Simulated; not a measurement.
**GdCu: convergence with LAPW's basis error target**

How much do the results for GdCu depend on LAPW's basis error target?

Method: DFT, PBE, all-electron LAPW, scalar-relativistic.

### 1 Starting point

Symmetry: Pm-3m, No. 221, cubic system. The conventional cell has a = 3.502 Å, b = 3.502 Å, c = 3.502 Å, α = 90.00°, β = 90.00°, γ = 90.00°. Gd (site symmetry m-3m) is surrounded by 8 Cu at 3.03 Å. Around Cu (site symmetry m-3m) lie 8 Gd at 3.03 Å.

As a file:

```cif
data_structure
_symmetry_space_group_name_H-M 'Pm-3m'
_symmetry_Int_Tables_number 221
_cell_length_a 3.5020
_cell_length_b 3.5020
_cell_length_c 3.5020
_cell_angle_alpha 90.000
_cell_angle_beta 90.000
_cell_angle_gamma 90.000
_cell_volume 42.95
loop_
_atom_site_label
_atom_site_type_symbol
_atom_site_symmetry_multiplicity
_atom_site_Wyckoff_symbol
_atom_site_fract_x
_atom_site_fract_y
_atom_site_fract_z
_atom_site_occupancy
Gd1 Gd 1 b 0.50000 0.50000 0.50000 1
Cu1 Cu 1 a 0.00000 0.00000 0.00000 1
```

The file gives the conventional cell by its symmetry; the runs use the cell typed in the input.

The cell comes from a crystallographic database entry that wasn't checked; take it as a given geometry, which may be far from equilibrium.

Atoms are numbered in the order of the input: Gd1, Cu2.

### 2 With basis error target 0.03 eV/atom

Input file input.yaml:

```yaml
crystal:
  lattice:
    - [3.502, 0.0, 0.0]
    - [0.0, 3.502, 0.0]
    - [0.0, 0.0, 3.502]
  atoms:
    - { symbol: Gd, position: [0.5, 0.5, 0.5], spin: 7.0 }
    - { symbol: Cu, position: [0.0, 0.0, 0.0] }
magnetization:
  spin_polarized: true
kpoints:
  mp_grid: { grid: [9, 9, 9] }
scf:
  occupations: { method: fermi_dirac, width: 0.05 }
hamiltonian:
  xc: pbe
  pseudopotentials: { kind: all_electron, lapw: { basis_error: 0.03 } }
output:
  forces: true
  stress: true
  eigenvalues: true
```

The log of the run, shortened:

```text
LAPW: plane waves up to 6.015 Å⁻¹, error target 3.0e-2 eV per atom; small_component_spin mean_spin; Cu in spheres of 1.458 Å, 19 of its electrons in bands, Dirac shells []; Gd in spheres of 1.575 Å, 28 of its electrons in bands, Dirac shells []
[...]
Pseudopotentials: kind: all_electron
Pseudopotential: Gd, LAPW, valence charge 28, Koelling and Harmon's equation, gaussian nucleus
Pseudopotential: Cu, LAPW, valence charge 19, Koelling and Harmon's equation, gaussian nucleus
Functional definition: PBE
[...]
Crystal: 2 atoms, lattice volume = 42.949 Å³
Basis set: ecut = 137.83710429832712 eV, 171 PW (Γ), exchange–correlation at level 2
Bands: 33, of which v1, the nominal top of the filled ones, is band 24 counted from 1 (23 counted from 0)
Symmetry: 48 space group operations
Space group: Pm-3m (ITA 221), of the structure as read, at distance tolerance 3.5e-5 Å
Magnetic group: BNS 221.92 (UNI 1594), of the structure as read, at distance tolerance 3.5e-5 Å
k-points: 35 of 729
[...]
Starting moments: Σ|m| = 7 μB on 1 of 2 sites
[...]
SCF iter   1: F=—  HF=-351730.016386 eV  |F-HF|=—  |Δ(HF+E_count)|=         —  Δρ=2.88e-2 (↑2.88e-2 ↓2.68e-2)  dr2=2.38e0  dr2_m=3.67e-3  M=7.206 μB ∫|m|=7.237 μB  β_m=0.30  ethr=5.07e-3  ⟨swp⟩=2.0  Hψ=14425  notcnv=0
[...]
spin=Collinear: Kerker preconditioning applied to the charge; magnetization (m = ρ↑ − ρ↓) channel mixes plain (no charge-response kernel on spin).
[...]
SCF iter  14: F=-351728.003990 eV  HF=-351728.003990 eV  |F-HF|=1.28e-9  |Δ(HF+E_count)|=  8.15e-10  Δρ=1.55e-6 (↑1.51e-6 ↓1.55e-6)  dr2=4.49e-9  dr2_m=3.39e-11  M=7.064 μB ∫|m|=7.090 μB  ethr=6.45e-11  ⟨swp⟩=2.0  Hψ=6655  notcnv=0
[...]
SCF converged after 14 iterations
Magnetization: 7.0640 μB (27.0320 up, 19.9680 down)
Absolute magnetization: 7.0900 μB (∫|ρ↑−ρ↓|)
Spin contamination: 0.0181 ħ² per cell (⟨S²⟩ above its minimum at these occupations)
Per-site moments (μB) at R_I (Å): [(7.004757710811742, 1.5749531335423927), (-0.001245027221486339, 1.4578677853181565)]
Free energy (F): -351728.003990 eV
[...]
E sigma→0 (E₀):  -351727.998118 eV
Entropy (-TS):   -0.011744 eV (-5.872 meV/atom)
Fermi energy:    15.635377 eV
[...]
--- Forces (eV/Å), atoms counted from 1 ---
  atom   1  Gd    -0.00000000    -0.00000000     0.00000000
  atom   2  Cu    -0.00000000    -0.00000000     0.00000000
[...]
--- Stress (GPa, compression-positive) ---
        0.567077      -0.000000      -0.000000
       -0.000000       0.567077       0.000000
       -0.000000       0.000000       0.567077
  P = ⅓ Tr σ = 0.5671 GPa (5.671 kbar)
--- Band table (eV; the first three rows and the last of 70) ---
[...]
```

Wall time 21 s (1 thread, shared host).

In short: pressure 0.57 GPa; no gap; spin moments Gd1 7.00, Cu2 0.00 μB.

### 3 With basis error target 0.01 eV/atom

Changes to input.yaml since step 2:

```diff
@@ -16,3 +16,3 @@
   xc: pbe
-  pseudopotentials: { kind: all_electron, lapw: { basis_error: 0.03 } }
+  pseudopotentials: { kind: all_electron, lapw: { basis_error: 0.01 } }
 output:
```

The log of the run, shortened:

```text
LAPW: plane waves up to 6.512 Å⁻¹, error target 1.0e-2 eV per atom; small_component_spin mean_spin; Cu in spheres of 1.458 Å, 19 of its electrons in bands, Dirac shells []; Gd in spheres of 1.575 Å, 28 of its electrons in bands, Dirac shells []
[...]
[... 4 set-up lines as earlier in the session ...]
[...]
Crystal: 2 atoms, lattice volume = 42.949 Å³
Basis set: ecut = 161.58616504727695 eV, 203 PW (Γ), exchange–correlation at level 2
Bands: 33, of which v1, the nominal top of the filled ones, is band 24 counted from 1 (23 counted from 0)
[... 2 set-up lines as earlier in the session ...]
[...]
SCF converged after 14 iterations
Magnetization: 7.0638 μB (27.0319 up, 19.9681 down)
Absolute magnetization: 7.0896 μB (∫|ρ↑−ρ↓|)
Spin contamination: 0.0181 ħ² per cell (⟨S²⟩ above its minimum at these occupations)
Per-site moments (μB) at R_I (Å): [(7.004655781672412, 1.574611071837286), (-0.001221386226978538, 1.4582098470232634)]
Free energy (F): -351728.011445 eV
[...]
E sigma→0 (E₀):  -351728.005572 eV
Entropy (-TS):   -0.011745 eV (-5.872 meV/atom)
Fermi energy:    15.635285 eV
[...]
--- Forces (eV/Å), atoms counted from 1 ---
  atom   1  Gd     0.00000000    -0.00000000    -0.00000000
  atom   2  Cu    -0.00000000     0.00000000    -0.00000000
[...]
--- Stress (GPa, compression-positive) ---
        0.528055      -0.000000       0.000000
       -0.000000       0.528055       0.000000
        0.000000       0.000000       0.528055
  P = ⅓ Tr σ = 0.5281 GPa (5.281 kbar)
--- Band table (eV; the first three rows and the last of 70) ---
[...]
```

It took 26 s on 1 thread, shared host.

In short: pressure 0.53 GPa; no gap; spin moments Gd1 7.00, Cu2 0.00 μB.

### 4 With basis error target 0.003 eV/atom

Changes to input.yaml since step 3:

```diff
@@ -16,3 +16,3 @@
   xc: pbe
-  pseudopotentials: { kind: all_electron, lapw: { basis_error: 0.01 } }
+  pseudopotentials: { kind: all_electron, lapw: { basis_error: 0.003 } }
 output:
```

The log of the run, shortened:

```text
LAPW: plane waves up to 7.044 Å⁻¹, error target 3.0e-3 eV per atom; small_component_spin mean_spin; Cu in spheres of 1.458 Å, 19 of its electrons in bands, Dirac shells []; Gd in spheres of 1.574 Å, 34 of its electrons in bands, Dirac shells []
[...]
[... 1 set-up line as earlier in the session ...]
Pseudopotential: Gd, LAPW, valence charge 34, Koelling and Harmon's equation, gaussian nucleus
[... 2 set-up lines as earlier in the session ...]
[...]
Crystal: 2 atoms, lattice volume = 42.949 Å³
Basis set: ecut = 189.01971002764205 eV, 251 PW (Γ), exchange–correlation at level 2
Bands: 36, of which v1, the nominal top of the filled ones, is band 27 counted from 1 (26 counted from 0)
[... 2 set-up lines as earlier in the session ...]
[...]
SCF converged after 14 iterations
Magnetization: 7.0637 μB (30.0318 up, 22.9682 down)
Absolute magnetization: 7.0895 μB (∫|ρ↑−ρ↓|)
Spin contamination: 0.0181 ħ² per cell (⟨S²⟩ above its minimum at these occupations)
Per-site moments (μB) at R_I (Å): [(7.004583426468059, 1.574342498132139), (-0.0012027961309026836, 1.4584784207284107)]
Free energy (F): -351728.013875 eV
[...]
E sigma→0 (E₀):  -351728.008003 eV
Entropy (-TS):   -0.011744 eV (-5.872 meV/atom)
Fermi energy:    15.635256 eV
[...]
--- Forces (eV/Å), atoms counted from 1 ---
  atom   1  Gd     0.00000000     0.00000000     0.00000000
  atom   2  Cu    -0.00000000     0.00000000     0.00000000
[...]
--- Stress (GPa, compression-positive) ---
        0.515285       0.000000       0.000000
        0.000000       0.515285       0.000000
        0.000000       0.000000       0.515285
  P = ⅓ Tr σ = 0.5153 GPa (5.153 kbar)
--- Band table (eV; the first three rows and the last of 70) ---
[...]
```

Run time: 35 s. Hardware: 1 thread, shared host.

Result: pressure 0.52 GPa; no gap; spin moments Gd1 7.00, Cu2 0.00 μB.

### 5 With basis error target 0.0001 eV/atom

Changes to input.yaml since step 4:

```diff
@@ -16,3 +16,3 @@
   xc: pbe
-  pseudopotentials: { kind: all_electron, lapw: { basis_error: 0.003 } }
+  pseudopotentials: { kind: all_electron, lapw: { basis_error: 0.0001 } }
 output:
```

The log of the run, shortened:

```text
LAPW: plane waves up to 8.483 Å⁻¹, error target 1.0e-4 eV per atom; small_component_spin mean_spin; Cu in spheres of 1.459 Å, 19 of its electrons in bands, Dirac shells []; Gd in spheres of 1.573 Å, 36 of its electrons in bands, Dirac shells []
[...]
[... 1 set-up line as earlier in the session ...]
Pseudopotential: Gd, LAPW, valence charge 36, Koelling and Harmon's equation, gaussian nucleus
[... 2 set-up lines as earlier in the session ...]
[...]
Crystal: 2 atoms, lattice volume = 42.949 Å³
Basis set: ecut = 274.14281005160444 eV, 461 PW (Γ), exchange–correlation at level 2
Bands: 38, of which v1, the nominal top of the filled ones, is band 28 counted from 1 (27 counted from 0)
[... 2 set-up lines as earlier in the session ...]
[...]
SCF converged after 16 iterations
Magnetization: 7.0636 μB (31.0318 up, 23.9682 down)
Absolute magnetization: 7.0896 μB (∫|ρ↑−ρ↓|)
Spin contamination: 0.0181 ħ² per cell (⟨S²⟩ above its minimum at these occupations)
Per-site moments (μB) at R_I (Å): [(7.004291622775874, 1.5734073330586091), (-0.0011499507322589864, 1.4594135858019404)]
Free energy (F): -351728.014980 eV
[...]
E sigma→0 (E₀):  -351728.009109 eV
Entropy (-TS):   -0.011743 eV (-5.871 meV/atom)
Fermi energy:    15.635210 eV
[...]
--- Forces (eV/Å), atoms counted from 1 ---
  atom   1  Gd     0.00000000     0.00000000     0.00000000
  atom   2  Cu    -0.00000000     0.00000000     0.00000000
[...]
--- Stress (GPa, compression-positive) ---
        0.509953       0.000000       0.000000
        0.000000       0.509953       0.000000
        0.000000       0.000000       0.509953
  P = ⅓ Tr σ = 0.5100 GPa (5.100 kbar)
--- Band table (eV; the first three rows and the last of 70) ---
[...]
```

Run time: 72 s. Hardware: 1 thread, shared host.

Result: pressure 0.51 GPa; no gap; spin moments Gd1 7.00, Cu2 0.00 μB.

### 6 All runs together

| basis error target (eV/atom) | energy from the last row (meV/atom) | pressure (GPa) | moment Gd1 (μB) | SCF cycles, all passes | time |
| --- | --- | --- | --- | --- | --- |
| 0.03 | 5.50 | 0.57 | 7.00 | 14 | 21 s |
| 0.01 | 1.77 | 0.53 | 7.00 | 14 | 26 s |
| 0.003 | 0.55 | 0.52 | 7.00 | 14 | 35 s |
| 0.0001 | 0.00 | 0.51 | 7.00 | 16 | 72 s |

Energies are those extrapolated to zero smearing.

### 7 What came out

| quantity | value |
| --- | --- |
| energy error of the loosest run (LAPW) | 5.5 meV/atom |
| within 1 meV/atom from | basis error target 0.003 |
| pressure, lowest to highest (LAPW) | 0.51 to 0.57 GPa |
| largest moment, in all runs (LAPW) | 7.00 μB |

In words: The loosest usable run is off by 5.5 meV/atom from the tightest; from basis error target 0.003 on, all lie within 1 meV/atom of it. The energy falls at every step, as a growing basis should make it. The pressure spans 0.06 GPa (LAPW). The tightest run took 72 s against 21 s for the loosest. No U acts on the open f shell, so these are results of the method and may differ from the real material's. Other magnetic orders may lie lower; this is the state that the run reached. Spin-orbit coupling is left out, though the cell holds Gd; in elements this heavy it can shift bands and gaps by tenths of an eV. With one magnetic atom in the cell only ferromagnetic order fits; the real order can differ.
